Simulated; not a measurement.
# AlClO: a test of stability by relaxation

The task, for AlClO: break the symmetry and see whether a relaxation comes back.

Program: an electronic-structure code. Level of theory: DFT PBE+D3(BJ), scalar-relativistic, plane waves, PAW. These are calculated values, not measurements.

### Step 1. The starting structure

Symmetry: Pmmn, No. 59, orthorhombic system. The conventional cell has a = 3.152 Å, b = 3.636 Å, c = 7.855 Å, α = 90.00°, β = 90.00°, γ = 90.00°. Al (site symmetry mm2) is surrounded by 4 O at 1.87 to 1.99 Å and 2 Cl at 2.30 Å. Around Cl (site symmetry mm2) lie 2 Al at 2.30 Å. Around O (site symmetry mm2) lie 4 Al at 1.87 to 1.99 Å.

Structure file:

```cif
data_structure
_symmetry_space_group_name_H-M 'Pmmn:1'
_symmetry_Int_Tables_number 59
_cell_length_a 3.1517
_cell_length_b 3.6359
_cell_length_c 7.8547
_cell_angle_alpha 90.000
_cell_angle_beta 90.000
_cell_angle_gamma 90.000
_cell_volume 90.01
loop_
_atom_site_label
_atom_site_type_symbol
_atom_site_symmetry_multiplicity
_atom_site_Wyckoff_symbol
_atom_site_fract_x
_atom_site_fract_y
_atom_site_fract_z
_atom_site_occupancy
Al1 Al 2 b 0.00000 0.50000 0.10568 1
Cl1 Cl 2 a 0.50000 0.50000 0.31932 1
O1 O 2 a 0.50000 0.50000 0.95003 1
```

This cell was relaxed beforehand with the same method: volume 15.00 Å³/atom, gap on the mesh 5.76 eV.

### Step 2. The reference cell

The reference gives a free energy of -4379.1695 eV, pressure 0.00 GPa, largest force 0.003 eV/Å and gap on the mesh 5.76 eV. It was computed beforehand with the settings of the runs below.

### Step 3. The disturbance

Atom 2 moved 0.45 Å. Displacements in the unstrained cell, with the mean shift removed:

| atom | ux (Å) | uy (Å) | uz (Å) |
| --- | --- | --- | --- |
| Al1 | -0.029 | -0.001 | -0.069 |
| Al2 | 0.145 | 0.004 | 0.346 |
| Cl3 | -0.029 | -0.001 | -0.069 |
| Cl4 | -0.029 | -0.001 | -0.069 |
| O5 | -0.029 | -0.001 | -0.069 |
| O6 | -0.029 | -0.001 | -0.069 |

### Step 4. Single point of the disturbed structure

The input, input.yaml:

```yaml
crystal:
  lattice:
    - [3.1516530146, 0.0, 0.0]
    - [0.0, 3.6358713111, 0.0]
    - [0.0, 0.0, 7.8546865119]
  atoms:
    - { symbol: Al, position: [-0.0091981553, 0.499774462, 0.0968762444] }
    - { symbol: Al, position: [0.5459907764, 0.0011276901, 0.9383465749] }
    - { symbol: Cl, position: [0.4908018447, 0.499774462, 0.3105187998] }
    - { symbol: Cl, position: [-0.0091981553, -0.000225538, 0.6718697906] }
    - { symbol: O, position: [0.4908018447, 0.499774462, 0.9412255353] }
    - { symbol: O, position: [-0.0091981553, -0.000225538, 0.0411630551] }
basis:
  ecutwfc: 420
kpoints:
  mp_grid: { grid: [8, 6, 4] }
hamiltonian:
  xc: pbe
  dispersion: d3bj
scf:
  occupations: { method: gaussian, width: 0.05 }
output:
  forces: true
  stress: true
  eigenvalues: true
```

On the command line:

```sh
dft run input.yaml --threads 1 --pin off --max-ram 2560MiB --backend cpu --events-out ev --progress --plain --runs-dir out
```

The log of the run (excerpt; [...] marks lines left out):

```text
Warning: RAYON_NUM_THREADS=1 ignored (pool sized by the plan → 1); use --threads N
[...]
Pseudopotentials: kind: paw
Pseudopotential: Al, paw, valence charge 3, recommended cutoff 420 eV (normal), Al.paw
Pseudopotential: Cl, paw, valence charge 7, recommended cutoff 420 eV (normal), Cl.paw
Pseudopotential: O, paw, valence charge 6, recommended cutoff 420 eV (normal), O.paw
Functional definition: PBE
[...]
Crystal: 6 atoms, lattice volume = 90.007 Å³
Basis set: ecut = 420 eV, 1733 PW (Γ), exchange–correlation on 48×50×108 points (8 copies of the dense FFT grid, shifted against one another)
Bands: 22, of which v1, the nominal top of the filled ones, is band 16 counted from 1 (15 counted from 0)
Symmetry: 1 space group operations
Space group: P1 (ITA 1), of the structure as read, at distance tolerance 4.5e-5 Å
k-points: 100 of 192 (time reversal used)
[...]
SCF iter   1: F=—  HF=-4377.230046 eV  |F-HF|=—  |Δ(HF+E_count)|=         —  Δρ=2.29e-3  dr2=1.29e-2  ethr=1.77e-3  ⟨swp⟩=7.4  Hψ=13470  notcnv=0
[...]
SCF iter   8: F=-4377.228233 eV  HF=-4377.228233 eV  |F-HF|=1.14e-9  |Δ(HF+E_count)|=   1.64e-7  Δρ=4.20e-6  dr2=1.48e-8  ethr=3.13e-10  ⟨swp⟩=7.6  Hψ=10141  notcnv=0
[...]
SCF converged after 8 iterations
Free energy (F): -4377.228233 eV
[...]
E sigma→0 (E₀):  -4377.228233 eV
Fermi energy:    7.417085 eV
[...]
--- Forces (eV/Å), atoms counted from 1 ---
  atom   1  Al     0.55609250     0.02449145     0.84351322
  atom   2  Al    -4.61890193    -0.10273599    -8.21154971
  atom   3  Cl    -0.00903420    -0.00018791    -0.19229848
  atom   4  Cl    -0.13983636     0.00434189     1.54890080
  atom   5  O      0.19592179     0.07901656     2.04229501
  atom   6  O      4.01575417    -0.00491133     3.96906390
[...]
--- Stress (GPa, compression-positive) ---
       12.323885      -0.029656       7.515158
       -0.029657       9.972322       0.033078
        7.515170       0.033078      -0.790071
  P = ⅓ Tr σ = 7.1687 GPa (71.687 kbar)
--- Band table (eV; the first three rows and the last of 100) ---
  k-point 0: bands = ["-17.3069", "-14.2838", "-11.0136", "-7.8085", "-4.0135", "-2.5721", "-2.1441", "-0.0777", "0.3350", "1.0886", "1.2132", "2.3103", "2.4781", "3.9281", "5.3222", "6.0443", "8.6967", "9.5718", "11.2397", "12.7597", "13.0215"]
[...]
```

It took 20 s on 1 thread of Arm Neoverse V1, shared host; peak memory 0.41 GiB.

### Step 5. Relaxing from there

Changes to input.yaml since step 4:

```diff
@@ -25 +25,5 @@
   eigenvalues: true
+relax:
+  adjacent_minimum: "off"
+  f_tol: 0.01
+  max_steps: 80
```

On the command line:

```sh
dft run input.yaml --threads 1 --pin off --max-ram 2560MiB --backend cpu --events-out ev --progress --plain --runs-dir out
```

The log of the run (excerpt; [...] marks lines left out):

```text
Warning: output.stress: scf.convergence.dr2_threshold = 1e-7 eV (the SCF's general default) is looser than the 6e-10 eV advised for a printed stress (1e-10 eV for each atom of the cell: 6). What an SCF threshold leaves in a stress goes as its square root, and in the free energy as the [...]
Warning: RAYON_NUM_THREADS=1 ignored (pool sized by the plan → 1); use --threads N
[...]
Pseudopotentials: kind: paw
Pseudopotential: Al, paw, valence charge 3, recommended cutoff 420 eV (normal), Al.paw
Pseudopotential: Cl, paw, valence charge 7, recommended cutoff 420 eV (normal), Cl.paw
Pseudopotential: O, paw, valence charge 6, recommended cutoff 420 eV (normal), O.paw
Functional definition: PBE
[...]
Crystal: 6 atoms, lattice volume = 90.007 Å³
Basis set: ecut = 420 eV, 1733 PW (Γ), exchange–correlation on 48×50×108 points (8 copies of the dense FFT grid, shifted against one another)
Bands: 22, of which v1, the nominal top of the filled ones, is band 16 counted from 1 (15 counted from 0)
Symmetry: 1 space group operations
[...]
  atom   4  Cl    -0.00019940    -0.00005683     0.00025211
  atom   5  O      0.00005436    -0.00001175     0.00118132
  atom   6  O      0.00005769    -0.00001298    -0.00118112
[...]
--- Stress (GPa, compression-positive) ---
       -0.019872      -0.000000       0.002011
       -0.000000       0.024583       0.000622
        0.002011       0.000622       0.000632
  P = ⅓ Tr σ = 0.0018 GPa (0.018 kbar)
--- Band table (eV; the first three rows and the last of 100) ---
[... band rows left out ...]
[...]
--- Relaxed structure (7 steps of the walk, 7 accepted, 0 SCFs on fresh bases) ---
  F+E_penalty+E_count = -4379.16947605 eV   max|allowed force component| = 1.182e-3 eV/Å
  atoms:
    - { symbol: Al, position: [-6.800118111830434e-6, 0.49999906136120187, 0.10566506475952454] }
    - { symbol: Al, position: [0.5000147481375848, 1.7691186202664811e-6, 0.8943351693304362] }
    - { symbol: Cl, position: [0.49996851521833613, 0.49998848847106836, 0.3193255551937463] }
    - { symbol: Cl, position: [2.872921215809709e-5, 9.569627773176603e-6, 0.6806741365797415] }
    - { symbol: O, position: [0.49999997259706563, 0.500001432795754, 0.9500385971518962] }
    - { symbol: O, position: [-5.165147032791235e-6, -3.2127441785324726e-7, 0.0499614770846555] }
```

Run time: 2.5 min. Hardware: 1 thread of Arm Neoverse V1, shared host; peak memory 0.43 GiB.

The steps of the relaxation:

```csv
step,E - E(step 1) (eV/cell),largest force component (eV/Å)
1,0.0000,8.2121
2,-1.2584,4.5191
3,-1.8783,0.5784
4,-1.9278,0.3734
5,-1.9412,0.0136
6,-1.9412,0.0132
7,-1.9412,0.0012
```

Step 1 is the start.

### Step 6. What came out

```
                                 quantity                                    value
                  cost of the disturbance                           323.5 meV/atom
end of the relaxation, from the reference                            -0.0 meV/atom
                        final space group  Pmmn (tolerance 0.05 Å; reference Pmmn)
```

What this shows: The relaxation returns to the undisturbed structure, within 1.5 meV/atom: a sign of a true local minimum against this disturbance.
